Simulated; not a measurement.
MoPt: relaxation of cell and atoms with BLYP

MoPt:

```
Pt Mo
1.0
     2.82147    0.00000    0.00000
    -1.41074    2.44347    0.00000
     0.00000    0.00000    4.52709
Pt Mo
1 1
Direct
  0.33333 0.66667 0.50000
  0.66667 0.33333 0.00000
```

The cell comes from a database or a generator and needn't be the stable form of this composition.

```yaml
Program: an electronic-structure code
Task: relaxation of cell and atoms
Functional: BLYP
Potentials_or_basis: built-in PAW
Cutoff: "420 eV (not typed: the program's choice for these potentials)"
k_mesh: 11 × 11 × 6
Occupations: fermi-dirac, width 0.05 eV
Spin: no spin polarisation
```

The relaxed volume is 16.26 Å³/atom and the relaxed cell is a = 2.859 Å, b = 2.859 Å, c = 4.596 Å, α = 90.00°, β = 90.00°, γ = 120.00°. The space group after relaxing (to 0.05 Å) is P-6m2 (No. 187). The energy gained by relaxing is 20.7 meV/atom, the ionic steps are 5 and the pressure after relaxing is 0.0 GPa. The band gap on the k mesh is none (metal or under the smearing width).

The path:
| step | energy change (eV) | largest force (eV/Å) | volume (Å³) |
| --- | --- | --- | --- |
| 1 | 0.0000 | 0.0000 | 31.21 |
| 2 | -0.0398 | 0.0000 | 32.75 |
| 3 | -0.0410 | 0.0000 | 32.54 |
| 4 | -0.0410 | 0.0000 | 32.53 |
| 5 | -0.0414 | 0.0000 | 32.53 |

Final structure:
```
CELL_PARAMETERS angstrom
2.85869 0.00000 0.00000
-1.42934 2.47570 0.00000
0.00000 0.00000 4.59577
ATOMIC_POSITIONS crystal
Pt 0.33333 0.66667 0.50000
Mo 0.66667 0.33333 0.00000
```

Levels at points of the mesh, in eV from the Fermi level:
```csv
k point,band 14,band 15,band 16,band 17,band 18,band 19
"(0.00, 0.00, 0.00)",-2.26,-2.26,-0.68,-0.68,0.55,1.93
"(0.00, 0.00, -0.50)",-2.52,-2.52,-1.88,0.01,0.01,1.84
```

Run time: 22 s on 2 threads of Arm Neoverse N1 (shared host), peak memory 0.35 GiB.

Caveat: the plane-wave basis is chosen anew once the cell has moved, so the energies of steps on either side of that aren't comparable; the PAW data sets come from PBE, with cores solved anew for the run's functional, which leaves a small shift of forces and pressure. Spin-orbit coupling is left out, which matters for the levels of Pt.
